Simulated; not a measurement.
# Fe3Ge (Pm-3m): a series of runs

Aim: see how the results for Fe3Ge move with the level of theory and the settings. Levels: PBEsol, LDA. Tasks: phonons, elastic constants, single point, equation of state.

Program: an electronic-structure code. These are calculated values, not measurements. Logs are shortened: lines on timing, memory, paths and dates and some standing lists are left out, and cuts for length are marked.

### Step 1. Starting point

The structure is cubic, space group Pm-3m (No. 221). The conventional cell has a = 3.661 Å, b = 3.661 Å, c = 3.661 Å, α = 90.00°, β = 90.00°, γ = 90.00°. Ge (site symmetry m-3m) has 12 Fe at 2.59 Å as nearest neighbours. Fe (site symmetry 4/mmm) has 4 Ge at 2.59 Å and 8 Fe at 2.59 Å as nearest neighbours.

The cell comes from a database or a generator and needn't be the stable form of this composition.

### Step 2. Phonons, PBEsol, collinear spin, ferromagnetic start

The input, input.yaml:

```yaml
crystal:
  lattice:
    - [3.66050052, 0.0, 0.0]
    - [0.0, 3.66050052, 0.0]
    - [0.0, 0.0, 3.66050052]
  atoms:
    - { symbol: Ge, position: [0.0, 0.0, 0.0] }
    - { symbol: Fe, position: [0.5, 0.0, 0.5], spin: 3.0 }
    - { symbol: Fe, position: [0.5, 0.5, 0.0], spin: 3.0 }
    - { symbol: Fe, position: [0.0, 0.5, 0.5], spin: 3.0 }
hamiltonian:
  xc: pbesol
  pseudopotentials: { kind: paw }
magnetization:
  spin_polarized: true
kpoints:
  mp_grid: { grid: [6, 6, 6] }
scf:
  occupations: { method: fermi_dirac, width: 0.05 }
phonons:
  method: dfpt
```

Potentials or basis: built-in PAW.

Launch:

```bash
> dft run input.yaml --threads 2 --pin off --max-ram 5632MiB --backend cpu --events-out ev --progress --plain --runs-dir out
```

Log:

```text
Warning: RAYON_NUM_THREADS=2 ignored (pool sized by the plan → 2); use --threads N
zone centre: on kpoints.mp_grid the ground state, and the responses unless they are solved on pairs of k-points, stand on 64 of the mesh's 216 k-points, reduced under 8 symmetry operations, with k and −k counted as one. Each operation leaves every solved displacement unchanged or reverses it
Engine: dft, x86_64-unknown-linux-gnu
Pseudopotentials: kind: paw
Pseudopotential: Ge, paw, valence charge 14, recommended cutoff 420 eV (normal), Ge.paw
Pseudopotential: Fe, paw, valence charge 16, recommended cutoff 420 eV (normal), Fe.paw
Functional definition: PBEsol
  exchange = pbesol_x
  correlation = pbesol_c
Crystal: 4 atoms, lattice volume = 49.048 Å³
Basis set: ecut = 420 eV, 949 PW (Γ), exchange–correlation on 50×50×50 points (8 copies of the dense FFT grid, shifted against one another)
Bands: 43, of which v1, the nominal top of the filled ones, is band 31 counted from 1 (30 counted from 0)
Symmetry: 48 space group operations
Space group: Pm-3m (ITA 221), of the structure as read, at distance tolerance 3.7e-5 Å
Magnetic group: BNS 221.92 (UNI 1594), of the structure as read, at distance tolerance 3.7e-5 Å
k-points: 20 of 216
Non-local potential: Ge, projectors of the file, l = 0: 2, l = 1: 2, l = 2: 3, l = 3: 1
Non-local potential: Fe, projectors of the file, l = 0: 3, l = 1: 2, l = 2: 3, l = 3: 1
PAW form: soft (Blöchl's): semilocal exchange-correlation on the pseudo side does not see the compensation charge
PAW frozen core: Ge, regenerated for the run's functional, and the local potential with it (the file was generated under x = pbe(κ = 0.804, μ = 0.2195149727645171), c = pbe(β = 0.06672455060314922))
PAW frozen core: Fe, regenerated for the run's functional, and the local potential with it (the file was generated under x = pbe(κ = 0.804, μ = 0.2195149727645171), c = pbe(β = 0.06672455060314922))
PAW one-centre angular grid: Ge, 590 points (default); XC on 64 Gauss nodes
PAW one-centre angular grid: Fe, 590 points (default); XC on 64 Gauss nodes
Initial density: superposition of atomic densities (chi_scale 0.1, normalization cell)
Starting moments: Σ|m| = 9 μB on 3 of 4 sites
Initial wavefunctions: pseudopotential atomic-orbital guess
Functional: x = pbesol(κ = 0.804, μ = 0.12345679012345678), c = pbesol(β = 0.046)
SCF 1 converged in 13 iterations: F = -17600.456242 eV  dr2 = 2.03e-10
a single point of the input's cell can leave the moments in the input for a lower state (scf.lower_state_search): this run first made a single point of its cell. This run's own SCFs start from the density of the state that the single point found, with the moments in the input. The single point stayed on the moments in the input.
k-points: 64 of 216 (irreducible under 8 space group operations)
Initial density: read from a saved state, or passed on in memory by an earlier SCF of this step, an earlier step, the calling program or the single point that the run made first
Stability of the state it starts from, as read at its close in the collinear treatment: not read negative (Ritz values of 1 − χ₀K, real part plus size of imaginary part, from 0.65 to 1.0, by its mixing steps under the symmetry group of the SCF that read it); its run was given moments
Starting moments: Σ|m| = 9 μB on 3 of 4 sites; this step starts from the density that it was given
iter 1 solved again at ethr=5.67e-9 eV; its pass at ethr=3.10e-3 eV (dr2=3.51e-6 eV) is discarded
SCF iter   1: F=—  HF=-17600.456242 eV  |F-HF|=—  |Δ(HF+E_count)|=         —  Δρ=3.96e-7 (↑2.53e-7 ↓3.96e-7)  dr2=2.39e-10  dr2_m=9.88e-12  M=6.468 μB ∫|m|=6.944 μB  β_m=0.65  ethr=5.67e-9  ⟨swp⟩=4.1  Hψ=36023  notcnv=0
preconditioner: auto → none  [metal: Δε(μ)=0.084 eV  Ē_g=14.146 eV  σ=0.050 eV  W_gap=0.39  n_scr=6 (ndim 8)  ℏωp=32.7 eV  f_vac=0.000  D(μ)=2.68/eV (n_scr^D=26)]
SCF iter   2: F=—  HF=-17600.456242 eV  |F-HF|=—  |Δ(HF+E_count)|=   2.32e-8  Δρ=2.76e-7 (↑1.94e-7 ↓2.76e-7)  dr2=5.65e-11  dr2_m=4.56e-12  M=6.468 μB ∫|m|=6.944 μB  β_m=0.41  ethr=1.00e-12  ⟨swp⟩=2.9  Hψ=11235  notcnv=0
SCF iter   3: F=—  HF=-17600.456242 eV  |F-HF|=—  |Δ(HF+E_count)|=  1.09e-11  Δρ=1.48e-7 (↑7.33e-8 ↓1.48e-7)  dr2=7.29e-12  dr2_m=2.66e-12  M=6.468 μB ∫|m|=6.944 μB  β_m=0.60  ethr=1.00e-12  ⟨swp⟩=1.0  Hψ=5504  notcnv=0
SCF iter   4: F=—  HF=-17600.456242 eV  |F-HF|=—  |Δ(HF+E_count)|=  3.64e-12  Δρ=8.84e-8 (↑7.20e-8 ↓8.84e-8)  dr2=6.15e-12  dr2_m=4.40e-13  M=6.468 μB ∫|m|=6.944 μB  β_m=0.63  ethr=1.00e-12  ⟨swp⟩=1.0  Hψ=5504  notcnv=0
SCF iter   5: F=-17600.456242 eV  HF=-17600.456242 eV  |F-HF|=0.00e0  |Δ(HF+E_count)|=    0.00e0  Δρ=2.87e-8 (↑1.31e-8 ↓2.87e-8)  dr2=2.82e-13  dr2_m=1.68e-13  M=6.468 μB ∫|m|=6.944 μB  ethr=1.00e-12  ⟨swp⟩=3.5  Hψ=20397  notcnv=0
SCF 2 converged in 5 iterations: F = -17600.456242 eV  dr2 = 2.82e-13
DFPT response loops at Γ: preconditioner auto → Kerker (q_TF=auto, 2.837 Å⁻¹) (partly filled bands, converged f_vac=0.000); β = 1.00, the filter's whole step (`scf.mixing.beta` (0.30) is not read by the response loops under this deck's `scf.mixing.preconditioner`; to damp them name `kerker` or `kerker_dos`, under which they read `scf.mixing.beta`, and type it under 1.00, their step now; both keys bind the ground state too); Broyden in place of MSR1
SCF converged after 5 iterations
Magnetization: 6.4681 μB (34.2341 up, 27.7659 down)
Absolute magnetization: 6.9461 μB (∫|ρ↑−ρ↓|, with the PAW one-centre terms)
Spin contamination: 0.1166 ħ² per cell (⟨S²⟩ above its minimum at these occupations)
Per-site moments (μB) at R_I (Å): [(-0.11495523914871938, 1.0677004553444145), (2.217538901553176, 1.0677004553444145), (2.217538901553175, 1.0677004553444145), (2.217538901553177, 1.0677004553444145)]
Free energy (F): -17600.456242 eV
Harris-Foulkes:  -17600.456242 eV  (|F-HF|=0.00e0)
Internal energy: -17600.432807 eV  (E = F + TS)
E sigma→0 (E₀):  -17600.444525 eV
Entropy (-TS):   -0.023435 eV (-5.859 meV/atom)
Fermi energy:    17.656225 eV
--- Per-component energies (eV) ---
  E_band       = -719.593237
  E_kinetic    = 1164.511078
  E_local      = -8277.129761  (includes V_loc(G=0)·N_el)
  E_nonlocal   = 1084.822776
  E_hartree    = 3519.479829
  E_xc         = -426.430327
  E_vxc        = -519.239412  (∫ρ·V_xc dr)
  E_paw        = -5987.594273  (= ΣΔE_a)
  E_vpaw       = -1211.520216  (= ΣTr[D̂ρ^β])
  E_aug_tail   = 0.002689  (compensation charges beyond the density's cutoff)
  E_ewald      = -8679.550360
  E_core_change = 1.455541  (= ΣΔE_core)
  E_smearing   = -0.023435  (= −TS)
  E_closure    = 0.000000  (closes the sum)
  Σ components = -17600.456242   (vs F -17600.456242, Δ=0.00e0)
--- Band table (eV; the first three rows and the last of 128) ---
  k-point 0 ↑: bands = ["-70.4587", "-70.4048", "-70.4048", "-36.7248", "-36.7248", "-36.7248", "-36.6111", "-36.6111", "-36.6111", "-36.5009", "-36.5009", "-36.5009", "-7.1050", "-7.1050", "-7.0992", "-7.0992", "-7.0992", "5.4495", "12.0413", "13.3235", "13.3235", "13.6352", "13.6352", "13.6352", "15.5228", "15.5228", "15.5228", "16.2475", "16.2475", "16.4188", "16.4188", "16.4188", "16.9542", "17.3191", "17.3191", "17.3191", "20.6030", "24.1744", "24.1744", "26.9965", "26.9965", "26.9965", "30.1874"]
  k-point 1 ↑: bands = ["-70.4555", "-70.4080", "-70.4048", "-36.7167", "-36.7167", "-36.7121", "-36.6135", "-36.6135", "-36.6118", "-36.5154", "-36.5066", "-36.5066", "-7.1040", "-7.1003", "-7.0990", "-7.0989", "-7.0989", "5.7370", "12.1051", "12.8947", "13.5368", "13.5935", "13.5935", "13.7167", "15.1415", "15.1415", "15.4252", "15.5808", "16.1886", "16.2421", "16.4591", "16.4591", "16.8123", "17.3194", "17.9553", "17.9553", "21.2909", "24.1337", "24.9411", "26.3549", "26.3549", "26.5555", "29.2265"]
  k-point 2 ↑: bands = ["-70.4472", "-70.4161", "-70.4047", "-36.6970", "-36.6970", "-36.6783", "-36.6213", "-36.6213", "-36.6132", "-36.5527", "-36.5186", "-36.5186", "-7.1020", "-7.0985", "-7.0981", "-7.0981", "-7.0909", "6.5066", "11.0449", "12.8367", "13.4457", "13.4457", "13.9158", "14.0748", "14.9737", "14.9737", "15.1768", "15.1941", "15.8005", "16.0829", "16.0829", "16.1527", "16.4941", "17.3201", "19.4721", "19.4721", "21.4789", "24.0305", "24.3933", "24.3933", "24.7806", "27.8849", "28.9918"]
  k-point 63 ↓: bands = ["-67.8877", "-67.8877", "-67.8877", "-34.2825", "-34.2825", "-34.2825", "-34.2648", "-34.0742", "-34.0742", "-34.0742", "-33.9581", "-33.9581", "-7.1299", "-7.1299", "-7.1299", "-7.1019", "-7.1019", "8.5113", "13.8542", "13.8542", "13.8542", "14.2666", "14.2666", "14.2666", "16.7793", "16.7793", "16.7793", "17.1580", "17.9903", "17.9903", "17.9903", "18.2851", "18.2851", "19.1727", "19.1727", "19.1727", "19.5699", "23.0368", "23.0368", "23.0368", "33.1343", "33.1343", "33.1343"]
--- Phonons (Γ-DFPT): 3 representative perturbations + reference, on 64 of 216 k-points (Σ response iterations 9) ---
  k mesh reduced under 8 symmetry operations, with k and −k counted as one. Each operation leaves every solved displacement unchanged or reverses it
  ASR residual: 1.384e-3 → 0.000e0 eV/Å²; symmetrization residual: 8.750e-6 eV/Å²
  ASR residual per site (eV/Å²): 4.27e-5 1.38e-3 1.38e-3 1.38e-3
  Γ frequencies (cm⁻¹): 0.00 0.00 0.00 156.04 156.04 156.04 195.45 195.45 195.45 253.77 253.77 253.77
  non-analytic LO–TO correction: not included (Born effective charges unavailable; polar crystals: no LO–TO splitting at Γ)
```

Run time: 33 s. Hardware: 2 threads of Intel Xeon 6975P-C (Granite Rapids), shared host; peak memory 1 GiB.

What came out:

```yaml
Free_energy: -17600.4562 eV
Band_gap_on_the_k_mesh: none (metal or under the smearing width)
Net_moment: 6.47 μB per cell
Absolute_moment: 6.95 μB per cell
Site_moments: Ge -0.11; Fe +2.22 μB
Highest_phonon_frequency_at_Γ: 254 cm⁻¹
```

Phonon frequencies in cm⁻¹ (negative: imaginary):
```tsv
q point	frequencies
(0.000, 0.000, 0.000)	0 0 0 156 156 156 195 195 195 254 254 254
```

Caveat: the PAW data sets come from PBE, with cores solved anew for the run's functional, which leaves a small shift of forces and pressure.

(Continued in part 2 of 2.)
